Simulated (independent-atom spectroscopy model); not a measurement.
FeCl₃: photoelectron survey

Material: FeCl₃, density 2.924 g/cm³ (from a cell in the Crystallography Open Database). Simulated without chemical shifts from Dirac-Slater cross sections, dipole angular factors and TPP-2M paths; analyser transmission is flat. The TPP-2M gap parameter is set to 0, which shortens the paths if the solid is an insulator. At this photon energy non-dipole terms are ignored and TPP-2M is extrapolated. Listed are full shells bound by more than 14 eV, with kinetic energy above 150 eV and area above 1 % of the strongest (a doublet is listed only if both partners pass the cuts on binding and kinetic energy, and then whole if its stronger partner passes 1 %); Auger lines and the 2s levels of N, O and F are left out, and shallow levels are bands in real solids.

Conditions: photon energy 2984.3 eV, 54.7° between source and analyser.

Peaks as binding energy (eV) (assignment, relative intensity): 18.0 (Cl 3s, 5.1), 52.7 (Fe 3p, 11.1), 91.3 (Fe 3s, 8.0), 200.0 (Cl 2p3/2, 20.6), 202.0 (Cl 2p1/2, 10.6), 270.0 (Cl 2s, 44.8), 706.8 (Fe 2p3/2, 51.0), 719.9 (Fe 2p1/2, 26.7), 844.6 (Fe 2s, 42.3), 2822.0 (Cl 1s, 100.0).
